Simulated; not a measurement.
**A table of calculated ¹⁴N parameters**

Level of theory: DFT, r2SCAN, plane waves and PAW, scalar-relativistic, 500 eV cutoff. Q = 20.44 mb (Pyykkö 2018), I = 1. The cells come from the COD and the Materials Project (computed, not necessarily observed phases), with the atoms as given or relaxed (PBE, cell held). Forces reach 0.4 eV/Å in them. Spin–orbit coupling is left out. At most two sites a crystal are listed; metals, magnetic cells and gradients under 0.03 × 10²¹ V/m² (0.12 where the gap is under 1 eV) that symmetry doesn't force to zero are left out, and those under about 0.1 are uncertain even in sign.

```
  crystal  space group                                                        first shell of N  C_Q (MHz)     η
   SrH4N2     I4_1/amd                     2 H at 1.02 Å, angle 103°; also 3 Sr at 2.62–2.74 Å      -3.81  0.80
    Si3N4         P31c                                                          3 Si at 1.73 Å      -1.86  0.00
    Si3N4         P31c                                                          3 Si at 1.74 Å      -2.79  0.00
 K2LiH6N3       P4_2/m  2 H at 1.03 Å, 1 Li at 2.05 Å; also 1 Li at 2.45 Å, 3 K at 2.92–3.26 Å      -3.73  0.84
 K2LiH6N3       P4_2/m                  2 H at 1.03 Å, 1 Li at 2.13 Å; also 4 K at 2.84–3.19 Å      -4.03  0.75
SnH8N2Cl6        Fm-3m                                                           4 H at 1.03 Å          0     –
    H8NF5       I4_1/a                                                           4 H at 1.02 Å     -0.049  0.00
   LiBH7N         Pnma                                      3 H at 1.02–1.03 Å, 1 Li at 2.07 Å      -3.66  0.03
  Li6Br3N       P2_1/c                                                     6 Li at 1.91–1.93 Å     -0.464  0.61
```

By the number of first neighbours, |C_Q| spans 1.9 to 4.0 MHz with 3, 0 to 3.7 MHz with 4.

Time and hardware: 7 timed runs behind this (inputs of 14 to 48 atoms) needed 34 s to 4 min of wall time each (median 2.4 min), on one thread of Arm Neoverse N1 or Arm Neoverse V1. Launch command: `dft run input.yaml --threads 1 --pin off --max-ram 2560MiB --backend cpu --events-out ev --progress --plain --runs-dir out`. The hosts were shared, and the program was a development build.
